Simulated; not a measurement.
# PbO: field gradients at two levels of theory

Cell: an entry of the Crystallography Open Database (COD).

```cif
data_structure
_symmetry_space_group_name_H-M 'P 1'
_symmetry_Int_Tables_number 1
_cell_length_a 5.8931
_cell_length_b 5.4904
_cell_length_c 4.7528
_cell_angle_alpha 90.000
_cell_angle_beta 90.000
_cell_angle_gamma 90.000
_cell_volume 153.78
loop_
_atom_site_label
_atom_site_type_symbol
_atom_site_fract_x
_atom_site_fract_y
_atom_site_fract_z
_atom_site_occupancy
Pb1 Pb 0.22970 0.98840 0.25000 1
Pb2 Pb 0.77030 0.01160 0.75000 1
Pb3 Pb 0.22970 0.51160 0.75000 1
Pb4 Pb 0.77030 0.48840 0.25000 1
O5 O 0.86530 0.09170 0.25000 1
O6 O 0.13470 0.90830 0.75000 1
O7 O 0.86530 0.40830 0.75000 1
O8 O 0.13470 0.59170 0.25000 1
```

Atom numbers follow the list; atoms alike are taken as one site, whose name carries the number of the first.

First run. Level of theory: DFT, PBE, plane waves and PAW, scalar-relativistic, 420 eV cutoff, Γ-centred 6×6×7 k-points, Fermi–Dirac smearing 0.01 eV.

```json
{"site": "Pb", "atom": "1", "V_zz (10²¹ V/m²)": "-38.5", "η": "0.38"}
{"site": "O", "atom": "5", "V_zz (10²¹ V/m²)": "3.43", "η": "0.27"}
```

Second run. The same atoms and settings, except that the functional is r2SCAN and the cutoff is 500 eV.

Q: Given the first result, estimate the second.

A: 

```json
{"site": "Pb", "atom": "1", "V_zz": "-41.6", "η": "0.39", "change of V_zz": "-3.07"}
{"site": "O", "atom": "5", "V_zz": "3.59", "η": "0.22", "change of V_zz": "+0.16"}
```

The largest change of V_zz is on Pb, from -38.5 to -41.6. In per cent, |V_zz| changes by +8 on Pb, +5 on O (all sites that start above 0.5).

Spin–orbit coupling is left out, which by the program's warning shifts gradients at and beside heavy atoms such as Pb by some per cent, and by up to a factor of two.
For the first run: At this cell the principal stresses reach 5 GPa in size with PBE, which can matter for small gradients. The largest force is 0.5 eV/Å, so the atoms aren't at the calculated equilibrium and relaxing them would move these values.

Timing: of two timed runs behind this (inputs of 8 atoms), the shorter took 71 s of wall time and the longer 3 min, on one thread of Arm Neoverse N1. Launch command: `dft run input.yaml --threads 1 --pin off --max-ram 3072MiB --backend cpu --events-out ev --progress --plain --runs-dir out`. The hosts were shared, so the times are rough. The program was a development build.
